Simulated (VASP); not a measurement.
Here is a VASP 6.6.1 calculation.

File POSCAR:

```
MgTe
1.0
    4.2142942202      0.0000000000      0.0000000000
   -2.1071471101      3.6496858537      0.0000000000
    0.0000000000      0.0000000000      6.8621117800
Te Mg
2 2
Direct
    0.6666666667      0.3333333333      0.7500000000
    0.3333333333      0.6666666667      0.2500000000
    0.0000000000      0.0000000000      0.0000000000
    0.0000000000      0.0000000000      0.5000000000
```

Contents of INCAR.step1:

```
PREC     = Accurate       # precision mode
ENCUT    = 450            # plane-wave cutoff, eV
EDIFF    = 1E-8           # SCF threshold, eV
ISMEAR   = 0              # smearing method
SIGMA    = 0.01           # smearing width, eV
LREAL    = False          # projectors in reciprocal space
LASPH    = True           # aspherical terms in the spheres
NELM     = 60             # most SCF steps
ALGO     = Normal         # electronic algorithm
LWAVE    = True           # write WAVECAR
LCHARG   = False          # write CHGCAR
GGA      = PE             # functional
```

The input INCAR.step2:

```
PREC     = Accurate       # precision mode
ENCUT    = 450            # plane-wave cutoff, eV
EDIFF    = 1E-8           # SCF threshold, eV
ISMEAR   = 0              # smearing method
SIGMA    = 0.01           # smearing width, eV
LREAL    = False          # projectors in reciprocal space
LASPH    = True           # aspherical terms in the spheres
NELM     = 1              # most SCF steps
ALGO     = Exact          # electronic algorithm
LWAVE    = True           # write WAVECAR
LCHARG   = False          # write CHGCAR
GGA      = PE             # functional
NBANDS   = 247            # bands
LOPTICS  = True           # frequency-dependent dielectric function
ISTART   = 1
```

INCAR.step3

```
PREC     = Accurate       # precision mode
ENCUT    = 450            # plane-wave cutoff, eV
EDIFF    = 1E-8           # SCF threshold, eV
ISMEAR   = 0              # smearing method
SIGMA    = 0.01           # smearing width, eV
LREAL    = False          # projectors in reciprocal space
LASPH    = True           # aspherical terms in the spheres
ALGO     = EVGW0          # electronic algorithm
LWAVE    = False          # write WAVECAR
LCHARG   = False          # write CHGCAR
GGA      = PE             # functional
NELMGW   = 1            
NBANDS   = 247            # bands
ENCUTGW  = 100            # cutoff of the response function
NOMEGA   = 50             # frequency points
PRECFOCK = Fast         
ISTART   = 1            
NBANDSGW = 16
```

KPOINTS

```
regular mesh
0
Gamma
  4 4 2
```

Potentials or basis: VASP PAW PBE potentials, release 64 (Te_GW, Mg_GW).

Run with:

```sh
$ cat potpaw_PBE.64/Te_GW/POTCAR potpaw_PBE.64/Mg_GW/POTCAR > POTCAR
$ cp INCAR.step1 INCAR
$ mpirun -np 1 vasp_std > vasp.out
$ cp INCAR.step2 INCAR
$ mpirun -np 1 vasp_std > vasp.out
$ cp INCAR.step3 INCAR
$ mpirun -np 1 vasp_std > vasp.out
```

Problem. Predict the quasiparticle gap.

Solution. 2.16 eV.

Problem. Estimate the least direct quasiparticle gap.

Solution. 2.88 eV.

Problem. Predict the band gap on the k mesh, mean-field level.

Solution. 1.42 eV, indirect (least direct gap 1.84 eV).

Caveat: the k mesh is coarse (spacing up to 0.46 Å⁻¹), so the values aren't converged; bands, screening cutoff and mesh are small and nothing is extrapolated, so the quasiparticle values aren't converged; spin-orbit coupling is left out, which moves the levels of the heavy elements. A k mesh can miss the band edges.

The VASP run behind this (4 atoms in its input) took 3.4 min on one MPI rank of Intel Xeon 6975P-C (Granite Rapids). The host was shared, so the time is rough.
